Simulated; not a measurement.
# AlN: the effect of functional

AlN:

```
Al N
1.0
     3.09211    0.00000    0.00000
    -1.54605    2.67784    0.00000
     0.00000    0.00000    4.94757
Al N
2 2
Cartesian
  1.5461 0.8926 2.4738
  0.0000 1.7852 0.0000
  1.5461 0.8926 4.3539
  0.0000 1.7852 1.8801
```

The cell isn't the ideal one: volume scaled by 0.98.

Alike in all runs:

```yaml
Program: an electronic-structure code
Task: single point
Potentials_or_basis: all-electron LAPW, scalar-relativistic
Basis_error_allowed: 0.002 eV/atom
k_mesh: 10 × 10 × 6
Occupations: fermi-dirac, width 0.05 eV
Spin: no spin polarisation
```

```csv
functional,cutoff,gap on the mesh (eV),pressure (GPa),largest force (eV/Å)
LDA,352 eV (chosen from the basis error),4.42,-0.6,0.13
PBEsol,351 eV (chosen from the basis error),4.32,4.3,0.15
r2SCAN,351 eV (chosen from the basis error),?,?,?
```

Question: What does the run with functional r2SCAN give?

Answer: gap on the mesh 5.07 eV; pressure 3.5 GPa; largest force 0.14 eV/Å.

A k mesh can miss the band edges.

Wall times with 4 atoms in the input: PBEsol single point, 20 s; LDA single point, 21 s; r2SCAN single point, 24 s. They ran on 2 threads of AMD EPYC 7R43 (Zen 3). Each time covers all that its run computed. The hosts were shared, and the program was a development build.
